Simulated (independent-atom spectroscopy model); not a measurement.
Calculated thin-foil intensities (RBEB ionisation, xraylib yields and rates) for an ideal detector. Only a fixed set of main lines is modelled (Kα, Kβ; from Sc Lℓ, Lη, Lα, Lβ1-4,6,15, Lγ1-3; from Gd Mα and Mβ, which are rough), and Siegbahn partners within 80 eV are merged at their weighted mean. Lines under 0.5 % are left out. Conditions: 300 keV beam, spectrum up to 10 keV.

Problem. Which composition gives this spectrum?

```csv
energy (keV),relative intensity
0.446,4.8
0.454,1.6
0.511,19.0
0.518,6.7
0.590,1.7
0.743,1.7
0.851,22.3
0.868,6.1
0.940,1.2
1.204,4.5
1.245,1.7
1.379,100.0
1.419,42.8
1.490,5.9
4.950,52.8
5.427,7.0
7.472,25.3
8.265,3.4
```

In this model the signal per atom, relative to the largest, is 1.00 for the peak at 4.950, 0.957 for the peak at 7.472, 0.946 for the peak at 1.379.

A. V₂Ni₂Se₃
B. V₂Ni₃Se₃
C. V₂NiSe₄
D. V₂Ni₃Se₄

Solution. C. Assignments: 0.446 V Lℓ, 0.454 V Lη, 0.511 V Lα1,2, 0.518 V Lβ1, 0.590 V Lβ3,4, 0.743 Ni Lℓ, 0.851 Ni Lα1,2, 0.868 Ni Lβ1, 0.940 Ni Lβ3,4, 1.204 Se Lℓ, 1.245 Se Lη, 1.379 Se Lα1,2, 1.419 Se Lβ1, 1.490 Se Lβ3,4, 4.950 V Kα1,2, 5.427 V Kβ1,3, 7.472 Ni Kα1,2, 8.265 Ni Kβ1,3. Intensity over signal per atom gives V 52.8/1.00 ≈ 53, Ni 25.3/0.957 ≈ 26, Se 100.0/0.946 ≈ 110, in the ratio 2 : 1 : 4.
